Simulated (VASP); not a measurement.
Crystal: Al5C3N.

```
Al C N
1.0
     3.30871    0.00000    0.00000
    -1.65436    2.86543    0.00000
     0.00000    0.00000   21.82762
Al C N
10 6 2
Direct
  0.00000 0.00000 0.65904
  0.33333 0.66667 0.04470
  0.33333 0.66667 0.26237
  0.66667 0.33333 0.95281
  0.66667 0.33333 0.54470
  0.00000 0.00000 0.84752
  0.00000 0.00000 0.15904
  0.33333 0.66667 0.45281
  0.66667 0.33333 0.76237
  0.00000 0.00000 0.34752
  0.00000 0.00000 0.24886
  0.33333 0.66667 0.36577
  0.00000 0.00000 0.74886
  0.00000 0.00000 0.50227
  0.66667 0.33333 0.86577
  0.00000 0.00000 0.00227
  0.33333 0.66667 0.12966
  0.66667 0.33333 0.62966
```

The cell comes from a database or a generator and needn't be the stable form of this composition.

Base run:

```yaml
Program: VASP 6.6.1
Functional: PBE
Potentials_or_basis: VASP PAW PBE potentials, release 64 (Al, C, N)
Cutoff: 520 eV
k_mesh: 10 × 10 × 2
Occupations: fermi-dirac, width 0.02 eV
Spin: no spin polarisation
```

Its results: band gap on the k mesh 0.84 eV, indirect (least direct gap 1.60 eV); pressure 0.0 GPa; largest force 0.044 eV/Å.

Task: The run is repeated on the same cell with these changes: functional from PBE to r2SCAN; further incar settings from LREAL = Auto; ALGO = Fast; EDIFF = 1e-08; NBANDS = 47 to LREAL = Auto; ALGO = Normal; EDIFF = 1e-08; NBANDS = 47. What comes out?

Result: Band gap on the k mesh 1.15 eV, indirect (least direct gap 1.93 eV); pressure -3.6 GPa; largest force 0.117 eV/Å.

Caveats: the PAW data sets were made with another functional, which shifts forces and pressure a little (some runs).

A k mesh can miss the band edges.

Of two timed runs behind this (inputs of 18 atoms), the shorter took 4.7 min of wall time and the longer 22 min, on one MPI rank of Intel Xeon 6975P-C (Granite Rapids). Launch command: `mpirun -np 1 vasp_std > vasp.out`. The hosts were shared with other jobs, which can slow a run.
